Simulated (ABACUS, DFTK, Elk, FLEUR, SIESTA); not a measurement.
## Fitting the PBEsol energy curve of Mo

```xyz
1
Lattice="-1.5838 1.5838 1.5838 1.5838 -1.5838 1.5838 1.5838 1.5838 -1.5838" Properties=species:S:1:pos:R:3 pbc="T T T"
Mo    0.0000    0.0000    0.0000
```

The cell was scaled at fixed shape and fractions and run with SIESTA, files PseudoDojo sr-pbesol-0.4.1-standard, DZP (energy shift 0.003 Ry; two zetas on semicore shells); PBEsol, k mesh 12 × 12 × 12 on the cell of 1 atom, fermi-dirac occupations of 0.05 eV, no spin polarisation, no spin-orbit coupling. Energies are those that the program minimises, any entropy of the smearing included. For a metal such a mesh isn't converged to the digits shown.

```tsv
V (Å³/atom)	energy over the lowest row (meV/atom)
14.9381	19.83
15.2560	3.65
15.5738	0.00
15.8916	?
16.2095	25.87
16.5273	53.10
16.8451	88.53
```

Task: Fit the third-order Birch-Murnaghan form, give V0, B0 and B′, and predict the energy left open.

Result: With y = (V0/V)^(2/3), E = E0 + (9 V0 B0/16) [(y - 1)³ B′ + (y - 1)² (6 - 4y)]. Least squares through the rows shown give V0 = 15.5096 Å³/atom, E0 = -0.20 meV, B0 = 285.7 GPa (1 eV/Å³ = 160.218 GPa) and B′ = 4.24, with a largest miss of 0.04 meV. At V = 15.8916 the form with these constants gives 7.84 meV; the run gave 7.77 meV an atom. Other set-ups at this level, from all their volumes (Å³/atom, GPa): ABACUS, PseudoDojo NC SR 0.4.1 PBEsol standard, plane waves: V0 15.336, B0 283.2; DFTK, PseudoDojo SR PBEsol 0.4.1 standard (PBEsol): V0 15.337, B0 283.2; Elk, all-electron APW+lo, large basis: V0 15.322, B0 283.6; FLEUR, all-electron, FLAPW: V0 15.319, B0 282.7. Measured volume: 15.59 Å³/atom at 298.15 K (a printed reference work), so the fit lies -0.5 % from it. The runs are for a static lattice.

Wall time of the runs, where recorded: PBEsol equation of state in SIESTA, 6.2 min on one thread. They ran on various AMD EPYC, Arm Neoverse and Intel Xeon processors. The hosts were shared with other jobs.
